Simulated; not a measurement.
Elastic constants of C: input and output

Method: DFT PBEsol+D3(BJ), scalar-relativistic, plane waves, PAW.

Launched with:
```bash
dft run input.yaml --threads 1 --pin off --max-ram 3072MiB --backend cpu --events-out ev --progress --plain --runs-dir out
```

Input (bare energies are in eV):
```yaml
crystal:
  lattice:
    - [2.4582756281, 0.0, 0.0]
    - [-1.229137814, 2.1289291434, 0.0]
    - [0.0, 0.0, 6.5693878146]
  atoms:
    - { symbol: C, position: [0.0, 0.0, 0.0025] }
    - { symbol: C, position: [0.0, 0.0, 0.5025] }
    - { symbol: C, position: [0.3333333333, 0.6666666667, 0.0025] }
    - { symbol: C, position: [0.6666666667, 0.3333333333, 0.5025] }
basis:
  ecutwfc: 420
kpoints:
  mp_grid: { grid: [18, 18, 6] }
hamiltonian:
  xc: pbesol
  dispersion: d3bj
scf:
  occupations: { method: fermi_dirac, width: 0.15 }
output:
  forces: true
  stress: true
  eigenvalues: true
elastic:
  mode: relaxed_ion
  amplitude: 0.005
  stencil: two_point
```

From the output:
```
--- Elastic constants: 3 strain directions × 2 members + reference (group order 24) ---
  dense FFT box of the reference and of every strained cell: 18×18×45
  strains applied: 11, 33, 23; error gains: componentwise 1.00 (the most a stress slope's error grows in a printed constant), spectral 1.41 (1 for all six strains in a standard setting)
  pairwise dispersion correction: d3bj (s6 = 1.0, s8 = 2.9491, a1 = 0.4466, a2_bohr = 6.1742), with the weights of each atom's references fixed at the reference crystal's, and the forces and stress that the weights' published response gives ...
  C = ∂σ_k/∂η_j (tension-positive GPa; Voigt order 11 22 33 23 13 12):
      1080.785    201.766     -5.488      0.000      0.000     -0.000
       201.766   1080.785     -5.488      0.000      0.000      0.000
        -5.459     -5.459     34.797     -0.000     -0.000     -0.000
        -0.000      0.000     -0.000      4.516      0.000      0.000
         0.000     -0.000      0.000      0.000      4.516     -0.000
         0.000     -0.000     -0.000      0.000      0.000    439.509
  reference stress σ⁰ (GPa):     -0.000     -0.000      0.009     -0.000     -0.000     -0.000
  C* (energy form; C + prestress term) asymmetry max|C*_kj − C*_jk| = 3.754e-2 GPa — a small one proves nothing (zero by symmetry where the batch's group is 432, −43m or m−3m); a large one is finite-difference/SCF noise where every solve ...
  moduli (Voigt/Reuss/Hill, GPa): K = 286.45/32.44/159.44   G = 223.41/10.29/116.85   E = 281.73   ν = 0.206
  mechanically stable: yes (min eigenvalue of sym C = 4.52 GPa)
  strain η (Voigt 11):  stress-route row diagonal C_11 = 1080.79 GPa, energy-path curvature d²(F+E_count+ΔE)/dδ²/Ω₀ = 1080.83 GPa
         δ    σ_11 (GPa) F (eV) n_scf n_hpsi n_pw
    -5.000e-3      -5.4765        -987.1952967       6   75144    686   relax 3 steps, max|allowed force component| 4.22e-5 eV/Å
     5.000e-3       5.3314        -987.1953530       6   74984    697   relax 3 steps, max|allowed force component| 1.48e-6 eV/Å
  strain η (Voigt 33):  stress-route row diagonal C_33 = 34.80 GPa, energy-path curvature d²(F+E_count+ΔE)/dδ²/Ω₀ = 34.89 GPa
         δ    σ_33 (GPa) F (eV) n_scf n_hpsi n_pw
    -5.000e-3      -0.1723        -987.1981712       7   38042    690   relax 0 steps, max|allowed force component| 2.78e-16 eV/Å
     5.000e-3       0.1757        -987.1981545       5   33103    693   relax 0 steps, max|allowed force component| 6.66e-16 eV/Å
  strain η (Voigt 23):  stress-route row diagonal C_44 = 4.52 GPa, energy-path curvature d²(F+E_count+ΔE)/dδ²/Ω₀ = 4.54 GPa
         δ    σ_23 (GPa) F (eV) n_scf n_hpsi n_pw
    -5.000e-3      -0.0226        -987.1982334      11  147909    691   relax 1 steps, max|allowed force component| 4.95e-5 eV/Å
     5.000e-3       0.0226        -987.1982334       9  136327    691   relax 1 steps, max|allowed force component| 4.95e-5 eV/Å
```

The run took 2.4 min on 1 thread of Arm Neoverse V1, on a shared host, peak memory 0.49 GiB.

In a metal, frequencies and elastic constants depend on the k mesh and the smearing, soft modes and shear constants most.

The least eigenvalue is 4.5 GPa; in a metal on this mesh the verdict on stability isn't firm within about 20 GPa or a tenth of the bulk modulus.

The bands overlap by little, and semilocal functionals make gaps too small, so the missing gap can be the functional's error and not a sign of a true metal.